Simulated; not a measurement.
SrGaGeH (P3m1) from a database structure, relaxed with r2SCAN. Space group P3m1 (No. 156), trigonal; conventional cell a = 4.215 Å, c = 4.982 Å, 19.16 Å³ an atom. Sr is surrounded by 3 H at 2.48 Å and 6 Ge at 3.27–3.71 Å; Ga is surrounded by 1 H at 1.73 Å and 3 Ge at 2.50 Å; Ge is surrounded by 3 Ga at 2.50 Å and 6 Sr at 3.27–3.71 Å; H is surrounded by 1 Ga at 1.73 Å and 3 Sr at 2.48 Å.

The axes x, y and z are those of this cell:
```
Sr Ga Ge H
1.0
     4.21457    0.00000    0.00000
    -2.10729    3.64993    0.00000
     0.00000    0.00000    4.98237
Sr Ga Ge H
1 1 1 1
Cartesian
  0.0000 2.4333 0.0139
  2.1073 1.2166 2.7801
  0.0000 0.0000 2.1938
  2.1073 1.2166 4.5067
```

Unstrained: PBE gives an indirect gap of 0.539 eV, from k = (-0.010, 0.005, -1/2) to A; the least direct gap is 0.541 eV at A. Least and direct gap differ so little that the kind isn't settled. The lowest empty level at M lies only 14 meV higher, so the place of the conduction bottom isn't settled. r2SCAN gives an indirect gap of 0.839 eV, from k = (-0.010, 0.005, -1/2) to M; the least direct gap is 0.948 eV at A. With HSE06 the valence top lies at A and the conduction bottom at M, 1.044 eV higher; the smallest vertical gap, at A, is 1.325 eV. Meshes: PBE 12×12×6, r2SCAN 12×12×6, HSE06 6×6×4. Strains are changes of length per length. After each strain the atoms were relaxed again with r2SCAN within the symmetry that the strain leaves, so tilts or polar shifts that break it weren't tested; points keep the names that they have in the unstrained zone. Spin-unpolarised throughout; all numbers are computed.

Problem. For epitaxial -3.83 % in the xy plane, how far does the free direction move, and what happens to the gap?

Solution. The normal strain at zero normal stress is +2.38 %, 0.62 of the in-plane strain with the sign turned. PBE: the gap goes from 0.539 to 0.447 eV (-0.092 eV); the edges go from (-0.010, 0.005, -1/2) → A to A → M. r2SCAN: the gap goes from 0.839 to 0.695 eV (-0.144 eV); the edges go from (-0.010, 0.005, -1/2) → M to A → M. HSE06: the gap goes from 1.044 to 0.880 eV (-0.164 eV).

Problem. Apply uniaxial +1.76 % along y, other directions held. How far does the gap move, against the unstrained cell?

Solution. PBE: the gap goes from 0.539 to 0.350 eV (-0.189 eV); the edges go from (-0.010, 0.005, -1/2) → A to (-0.012, 0.005, -1/2) → A. r2SCAN: the gap goes from 0.839 to 0.737 eV (-0.102 eV); the edges go from (-0.010, 0.005, -1/2) → M to (-0.012, 0.005, -1/2) → A. HSE06: the gap goes from 1.044 to 0.967 eV (-0.077 eV). The r2SCAN energy rises by 2.6 meV an atom.

Problem. Estimate what isotropic +3.04 % on every length does to the gap.

Solution. PBE: the gap goes from 0.539 to 0.072 eV (-0.467 eV); the edges go from (-0.010, 0.005, -1/2) → A to (-0.010, 0, 0.499) → A; so small a gap is at the limit of these settings. r2SCAN: the gap goes from 0.839 to 0.415 eV (-0.424 eV); the edges go from (-0.010, 0.005, -1/2) → M to (-0.010, 0, 0.499) → A. HSE06: the gap goes from 1.044 to 0.727 eV (-0.317 eV); it turns from indirect (A → M) to direct (A). The r2SCAN energy rises by 25.0 meV an atom.

Problem. Apply uniaxial +4.98 % along x, other directions held. How far does the gap move, against the unstrained cell?

Solution. PBE: the gap goes from 0.539 to 0.095 eV (-0.444 eV); the edges go from (-0.010, 0.005, -1/2) → A to (0, -0.018, -0.471) → A; so small a gap is at the limit of these settings. r2SCAN: the gap goes from 0.839 to 0.360 eV (-0.479 eV); the edges go from (-0.010, 0.005, -1/2) → M to (0, -0.018, -0.471) → A. HSE06: the gap goes from 1.044 to 0.690 eV (-0.354 eV); the edges go from A → M to (0, -0.018, -0.471) → A. The r2SCAN energy rises by 18.9 meV an atom.

Spin-orbit coupling is left out.

Where an edge lies off the special points, it is a point of the mesh or the k point where a search put PBE's edge or least direct gap, reused for the other functionals, whose own edges may lie a little apart.

Coordinates of k points refer to the reciprocal vectors of the primitive cell of the runs.

The meshes of the hybrids are coarse, so their gaps aren't converged to the digits shown.

Wall times with 4 atoms in the input: PBE single point (5 runs), 5.1 to 15 s each; r2SCAN single point (5 runs), 12 to 35 s each; HSE06 single point (5 runs), 58 to 85 s each. They ran on 4 threads of Arm Neoverse V2. Launch command: `dft run input.yaml --threads 4 --pin off --max-ram 4608MiB --backend cpu --events-out ev --progress --plain --runs-dir out`. The times give a sense of scale, and aren't a controlled comparison. The hosts were shared, so the times are rough. The program was a development build.
